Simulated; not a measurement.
A relaxation computed with an electronic-structure code, from input to last step.

```yaml
crystal:
  lattice:
    - [0.0, -10.9455797038, 0.0]
    - [-9.4791500826, 5.4727898519, 0.0]
    - [0.0, 0.0, -16.939467192]
  atoms:
    - { symbol: W, position: [0.6666666667, 0.6666666667, 0.0] }
    - { symbol: W, position: [0.5, 0.8333333333, 0.0] }
    - { symbol: W, position: [0.6666666667, 0.1666666667, 0.0] }
    - { symbol: W, position: [0.5, 0.3333333333, 0.0] }
    - { symbol: W, position: [0.3333333333, 0.5, 0.0] }
    - { symbol: W, position: [0.1666666667, 0.6666666667, 0.0] }
    - { symbol: W, position: [0.0, 0.8333333333, 0.0] }
    - { symbol: W, position: [0.3333333333, 0.0, 0.0] }
    - { symbol: W, position: [0.1666666667, 0.1666666667, 0.0] }
    - { symbol: W, position: [0.0, 0.3333333333, 0.0] }
    - { symbol: W, position: [0.8333333333, 0.5, 0.0] }
    - { symbol: W, position: [0.8333333333, 1.0, 0.0] }
    - { symbol: S, position: [0.6666666667, 0.5, 0.0930373795] }
    - { symbol: S, position: [0.5, 0.6666666667, 0.0930373795] }
    - { symbol: S, position: [0.659354524, -0.0037504515, 0.0849384611] }
    - { symbol: S, position: [0.5, 0.1666666667, 0.0930373795] }
    - { symbol: S, position: [0.333326193, 0.3349647925, 0.0889515629] }
    - { symbol: S, position: [0.1666666667, 0.5, 0.0930373795] }
    - { symbol: S, position: [-0.0057073148, 0.6651547879, 0.0939797531] }
    - { symbol: S, position: [0.3333333333, 0.8333333333, 0.0930373795] }
    - { symbol: S, position: [0.1678524103, 0.9965093996, 0.0939437749] }
    - { symbol: S, position: [0.9980090726, 0.1696256565, 0.0910894224] }
    - { symbol: S, position: [0.8333333333, 0.3333333333, 0.0930373795] }
    - { symbol: S, position: [0.8279207875, 0.8283264779, 0.0898264295] }
    - { symbol: S, position: [0.6666666667, 0.5, 0.9069626205] }
    - { symbol: S, position: [0.5, 0.6666666667, 0.9069626205] }
    - { symbol: S, position: [0.6641331926, -0.0114780957, 0.8987764816] }
    - { symbol: S, position: [0.5, 0.1666666667, 0.9069626205] }
    - { symbol: S, position: [0.3413607788, 0.346228828, 0.9097843907] }
    - { symbol: S, position: [0.1666666667, 0.5, 0.9069626205] }
    - { symbol: S, position: [0.0027346978, 0.6651105813, 0.9086682934] }
    - { symbol: S, position: [0.3333333333, 0.8333333333, 0.9069626205] }
    - { symbol: S, position: [0.1560878534, 0.9948664869, 0.9061053762] }
    - { symbol: S, position: [1.0063792081, 0.1718976702, 0.9079911858] }
    - { symbol: S, position: [0.8333333333, 0.3333333333, 0.9069626205] }
    - { symbol: S, position: [0.8428669469, 0.8294240862, 0.9102904552] }
    - { symbol: C, position: [0.0054203002, -0.0024603919, 0.4945751963] }
  host:
    lattice:
      - [3.1597166942, 0.0, 0.0]
      - [-1.5798583471, 2.7363949259, 0.0]
      - [0.0, 0.0, 16.939467192]
    atoms:
      - { symbol: W, position: [0.3333333333, 0.6666666667, 0.0] }
      - { symbol: S, position: [0.6666666667, 0.3333333333, 0.9069626205] }
      - { symbol: S, position: [0.6666666667, 0.3333333333, 0.0930373795] }
basis:
  ecutwfc: 420
  xc_grid: 2
kpoints:
  mp_grid: { grid: [2, 2, 2], shift: [0.0, 0.0, 0.0] }
hamiltonian:
  xc: pbe
  dispersion: d3bj
scf:
  occupations: { method: gaussian, width: 0.01 }
output:
  forces: true
  stress: false
  eigenvalues: true
  charged_corrections:
    defect_position: [0.0, 0.0, 0.5]
    epsilon: [[5.6101, 0.0, 0.0], [0.0, 5.6101, 0.0], [0.0, 0.0, 1.4325]]
  write_density: true
  write_potential: true
  elf: true
  volumetric_format: npy
relax:
  adjacent_minimum: "off"
  f_tol: 0.025
  max_steps: 45
```

```bash
dft run input.yaml --threads 4 --pin off --max-ram 10240MiB --backend cpu --events-out ev --progress --plain --runs-dir out
```

Method: DFT PBE+D3(BJ), scalar-relativistic, plane waves, PAW.

The cell holds a point defect: C interstitial, neutral.

Of 4 frames 4 are shown, positions in Å and forces in eV/Å; the SCF threshold varies from step to step.

```xyz
37
Lattice="0.0000 -10.9456 0.0000 -9.4792 5.4728 0.0000 0.0000 0.0000 -16.9395" Properties=species:S:1:pos:R:3:forces:R:3 pbc="T T T" step=1 free_energy_over_end_meV_per_atom=24.44
W    -6.3194   -3.6485    0.0000    0.6327    0.0737    0.4794
W    -7.8993   -0.9121    0.0000    0.9680    0.4817    1.6398
W    -1.5799   -6.3849    0.0000    0.1858    0.0876    1.5784
W    -3.1597   -3.6485    0.0000   -0.1749   -0.5090    0.0409
W    -4.7396   -0.9121    0.0000   -1.2049    0.5342   -0.3261
W    -6.3194    1.8243    0.0000    0.0397   -0.0965   -0.5523
W    -7.8993    4.5607    0.0000    0.6243   -1.0080   -1.2871
W     0.0000   -3.6485    0.0000    0.0753    0.4112    0.4886
W    -1.5799   -0.9121    0.0000    0.0031   -0.2452    0.0787
W    -3.1597    1.8243    0.0000   -0.4895    0.3013    0.2517
W    -4.7396   -6.3849    0.0000    0.2504    0.0886   -0.0370
W    -9.4792   -3.6485    0.0000    0.1940   -0.1080    1.5224
S    -4.7396   -4.5607   -1.5760    0.0586    0.0672   -0.0285
S    -6.3194   -1.8243   -1.5760   -0.0339    0.0306   -0.1139
S     0.0356   -7.2375   -1.4388   -0.6551   -0.9748   -2.2561
S    -1.5799   -4.5607   -1.5760    0.0061   -0.0462   -0.0537
S    -3.1752   -1.8153   -1.5068    0.2706   -0.1259   -1.3076
S    -4.7396    0.9121   -1.5760    0.0041    0.0790   -0.0953
S    -6.3051    3.7027   -1.5920   -0.0934   -0.6368    0.0748
S    -7.8993    0.9121   -1.5760   -0.0027    0.0214   -0.0378
S    -9.4461    3.6164   -1.5914   -0.4648    0.4352    0.1311
S    -1.6079   -9.9955   -1.5430    0.5264   -0.4737   -0.6817
S    -3.1597   -7.2971   -1.5760    0.1004    0.0773   -0.0378
S    -7.8518   -4.5288   -1.5216   -0.8288   -0.3260   -1.1289
S    -4.7396   -4.5607  -15.3635   -0.0100   -0.0886    0.0533
S    -6.3194   -1.8243  -15.3635   -0.0170   -0.0650    0.0058
S     0.1088   -7.3321  -15.2248   -0.9717    0.1196   -1.5102
S    -1.5799   -4.5607  -15.3635    0.0356    0.0830    0.0183
S    -3.2820   -1.8416  -15.4113    1.6679    0.0686    1.1190
S    -4.7396    0.9121  -15.3635   -0.0639    0.0112    0.0268
S    -6.3047    3.6101  -15.3924   -0.1174    0.4231    0.4358
S    -7.8993    0.9121  -15.3635   -0.0015    0.0948   -0.0346
S    -9.4305    3.7362  -15.3489   -0.7713   -1.1111   -0.0761
S    -1.6294  -10.0746  -15.3809    0.5526    0.4815    0.3690
S    -3.1597   -7.2971  -15.3635    0.0624   -0.0229    0.0093
S    -7.8622   -4.6864  -15.4198   -0.3573    1.8669    1.2415
C     0.0233   -0.0728   -8.3778    0.0000    0.0000    0.0007
37
Lattice="0.0000 -10.9456 0.0000 -9.4792 5.4728 0.0000 0.0000 0.0000 -16.9395" Properties=species:S:1:pos:R:3:forces:R:3 pbc="T T T" step=2 free_energy_over_end_meV_per_atom=2.60
W    -6.3284   -3.6770   -0.0059    0.0789    0.3543    0.0832
W    -7.9077   -0.9186    0.0296    0.1393    0.0632   -0.1304
W    -1.5525   -6.3735    0.0465   -0.7136    0.0719   -0.7098
W    -3.1607   -3.6380    0.0086    0.1249   -0.0870   -0.0360
W    -4.7269   -0.9307    0.0041   -0.1325    0.2325   -0.0810
W    -6.3112    1.8188   -0.0041   -0.0291    0.0367    0.0069
W    -7.8946    4.5690    0.0036   -0.1586   -0.1751   -0.1914
W    -0.0016   -3.6291    0.0048   -0.0047   -0.2417   -0.1932
W    -1.5968   -0.8914    0.0028    0.2631   -0.2438   -0.0159
W    -3.1364    1.8239    0.0030   -0.1219    0.0123   -0.0465
W    -4.7208   -6.3922   -0.0046   -0.0573    0.0776    0.0388
W    -9.4759   -3.6582    0.0338   -0.0597    0.0301   -0.3634
S    -4.7270   -4.5588   -1.5772   -0.0655   -0.0935    0.0359
S    -6.3319   -1.8288   -1.5666    0.0286   -0.0262    0.1295
S     0.0030   -7.3041   -1.5353    0.0079    0.0505   -0.1062
S    -1.5772   -4.5683   -1.5612    0.0413    0.1151    0.0965
S    -3.1515   -1.8253   -1.5917   -0.0897    0.0066    0.2157
S    -4.7221    0.9099   -1.5741   -0.0158   -0.0851    0.0757
S    -6.3083    3.6399   -1.5791   -0.0439    0.0924    0.0508
S    -7.9059    0.9044   -1.5637    0.0327   -0.0141    0.0290
S    -9.5000    3.6750   -1.5726    0.2001   -0.1413    0.0552
S    -1.5518  -10.0235   -1.5847   -0.1909    0.0482    0.2310
S    -3.1123   -7.2825   -1.5626   -0.1020   -0.0834    0.0708
S    -7.9261   -4.5520   -1.5896    0.1990   -0.1422    0.2581
S    -4.7394   -4.5745  -15.3615    0.0126    0.0384   -0.0733
S    -6.3142   -1.8521  -15.3641   -0.0020    0.0590    0.0434
S    -0.0433   -7.3024  -15.3472    0.7468   -0.0460    0.5098
S    -1.5731   -4.5284  -15.3452   -0.0291   -0.0636    0.0218
S    -3.1449   -1.8176  -15.3434   -0.1967   -0.0465   -0.1308
S    -4.7327    0.9073  -15.3684    0.0256   -0.0350   -0.0237
S    -6.3075    3.6429  -15.3714   -0.0123    0.0117    0.0155
S    -7.8991    0.9315  -15.3630    0.0412   -0.0962    0.1024
S    -9.4966    3.6462  -15.3681    0.1819    0.2802    0.0634
S    -1.5791  -10.0329  -15.3383   -0.0728   -0.0367   -0.0423
S    -3.1475   -7.3030  -15.3521   -0.1076    0.0419    0.0236
S    -7.8967   -4.5773  -15.3442    0.0815    0.0345   -0.0137
C     0.0216   -0.0755   -8.3834    0.0000    0.0000    0.0007
37
Lattice="0.0000 -10.9456 0.0000 -9.4792 5.4728 0.0000 0.0000 0.0000 -16.9395" Properties=species:S:1:pos:R:3:forces:R:3 pbc="T T T" step=3 free_energy_over_end_meV_per_atom=0.03
W    -6.3177   -3.6483    0.0080    0.0290   -0.0308    0.0172
W    -7.8952   -0.9098    0.0080    0.0019   -0.0118    0.0456
W    -1.5761   -6.3848    0.0096    0.0228    0.0363   -0.0137
W    -3.1566   -3.6492    0.0068   -0.0043    0.0066    0.0171
W    -4.7379   -0.9120    0.0074   -0.0054   -0.0135    0.0040
W    -6.3163    1.8244    0.0055    0.0117   -0.0126    0.0120
W    -7.8956    4.5599    0.0066    0.0271   -0.0213    0.0011
W     0.0054   -3.6499    0.0058   -0.0064    0.0240    0.0147
W    -1.5781   -0.9136    0.0060    0.0012    0.0168    0.0247
W    -3.1572    1.8248    0.0045   -0.0002    0.0025    0.0406
W    -4.7339   -6.3859    0.0067   -0.0236   -0.0149    0.0066
W    -9.4755   -3.6489    0.0091    0.0070    0.0151    0.0206
S    -4.7367   -4.5627   -1.5669   -0.0078    0.0241   -0.0278
S    -6.3187   -1.8256   -1.5664    0.0140    0.0108   -0.0354
S     0.0043   -7.2959   -1.5659   -0.0087   -0.0125   -0.0122
S    -1.5764   -4.5593   -1.5690    0.0034   -0.0292    0.0054
S    -3.1599   -1.8253   -1.5683    0.0196    0.0035   -0.0248
S    -4.7395    0.9097   -1.5698    0.0362    0.0187   -0.0171
S    -6.3136    3.6459   -1.5705   -0.0167    0.0400    0.0039
S    -7.8940    0.9113   -1.5708   -0.0186    0.0046   -0.0030
S    -9.4758    3.6489   -1.5686   -0.0025   -0.0118   -0.0218
S    -1.5761  -10.0330   -1.5668    0.0045   -0.0076   -0.0373
S    -3.1539   -7.2953   -1.5698   -0.0007   -0.0114   -0.0033
S    -7.8963   -4.5622   -1.5665   -0.0065    0.0195   -0.0338
S    -4.7371   -4.5621  -15.3570    0.0106    0.0078    0.0113
S    -6.3159   -1.8240  -15.3543   -0.0098    0.0017   -0.0085
S     0.0064   -7.2948  -15.3535   -0.0236   -0.0212   -0.0160
S    -1.5747   -4.5569  -15.3554   -0.0095   -0.0307   -0.0101
S    -3.1595   -1.8251  -15.3577    0.0267    0.0048    0.0205
S    -4.7370    0.9135  -15.3581    0.0114   -0.0052    0.0100
S    -6.3141    3.6471  -15.3581   -0.0102    0.0158    0.0129
S    -7.8920    0.9160  -15.3538   -0.0346   -0.0286   -0.0278
S    -9.4756    3.6468  -15.3588   -0.0074    0.0133    0.0188
S    -1.5789  -10.0341  -15.3572    0.0069   -0.0037    0.0017
S    -3.1546   -7.2972  -15.3553   -0.0126   -0.0138   -0.0065
S    -7.8943   -4.5636  -15.3555   -0.0251    0.0149    0.0102
C     0.0219   -0.0757   -8.3763    0.0000    0.0000    0.0007
37
Lattice="0.0000 -10.9456 0.0000 -9.4792 5.4728 0.0000 0.0000 0.0000 -16.9395" Properties=species:S:1:pos:R:3:forces:R:3 pbc="T T T" step=4 free_energy_over_end_meV_per_atom=0.00
W    -6.3160   -3.6487    0.0073    0.0004    0.0001    0.0001
W    -7.8958   -0.9123    0.0073    0.0000   -0.0003    0.0000
W    -1.5763   -6.3851    0.0073    0.0000   -0.0001   -0.0002
W    -3.1562   -3.6487    0.0072    0.0000    0.0000    0.0001
W    -4.7361   -0.9123    0.0072    0.0003   -0.0001    0.0005
W    -6.3159    1.8241    0.0071   -0.0001    0.0003    0.0004
W    -7.8958    4.5605    0.0072    0.0000    0.0000    0.0002
W     0.0035   -3.6487    0.0072   -0.0001    0.0001    0.0000
W    -1.5764   -0.9123    0.0072    0.0001    0.0000    0.0003
W    -3.1562    1.8241    0.0072   -0.0001   -0.0001    0.0002
W    -4.7361   -6.3851    0.0072   -0.0002    0.0001    0.0001
W    -9.4757   -3.6487    0.0074    0.0003    0.0001    0.0000
S    -4.7361   -4.5609   -1.5690    0.0000    0.0002   -0.0004
S    -6.3160   -1.8245   -1.5689    0.0002    0.0000   -0.0005
S     0.0035   -7.2972   -1.5688   -0.0001    0.0000   -0.0005
S    -1.5764   -4.5609   -1.5690    0.0000   -0.0001    0.0001
S    -3.1563   -1.8245   -1.5690    0.0002    0.0000   -0.0002
S    -4.7361    0.9119   -1.5691    0.0004    0.0002   -0.0002
S    -6.3159    3.6483   -1.5691   -0.0002    0.0002    0.0002
S    -7.8958    0.9119   -1.5690   -0.0002    0.0001    0.0004
S    -9.4757    3.6484   -1.5690    0.0001   -0.0001   -0.0004
S    -1.5763  -10.0336   -1.5690   -0.0001   -0.0001   -0.0005
S    -3.1561   -7.2972   -1.5690   -0.0003   -0.0002    0.0001
S    -7.8959   -4.5608   -1.5689    0.0000    0.0000   -0.0006
S    -4.7361   -4.5609  -15.3560    0.0002    0.0001    0.0003
S    -6.3159   -1.8245  -15.3560    0.0000    0.0000   -0.0001
S     0.0035   -7.2972  -15.3558   -0.0003   -0.0002   -0.0006
S    -1.5763   -4.5607  -15.3560   -0.0002   -0.0004   -0.0003
S    -3.1563   -1.8244  -15.3561    0.0003    0.0001    0.0003
S    -4.7361    0.9120  -15.3561    0.0000   -0.0002    0.0003
S    -6.3159    3.6483  -15.3561   -0.0001    0.0001    0.0003
S    -7.8957    0.9121  -15.3560   -0.0002   -0.0003   -0.0005
S    -9.4757    3.6484  -15.3561    0.0000    0.0002    0.0005
S    -1.5764  -10.0337  -15.3560    0.0003    0.0000    0.0002
S    -3.1562   -7.2973  -15.3560   -0.0002    0.0000   -0.0002
S    -7.8958   -4.5609  -15.3559   -0.0003    0.0002   -0.0001
C     0.0219   -0.0758   -8.3732    0.0000    0.0000    0.0008
```

It took 6.9 min on 4 threads of Oxide Virtual Turin-like Processor (Zen 5), with other jobs on the host, peak memory 6.9 GiB.

Spin–orbit coupling is left out, which can shift energies with elements as heavy as these.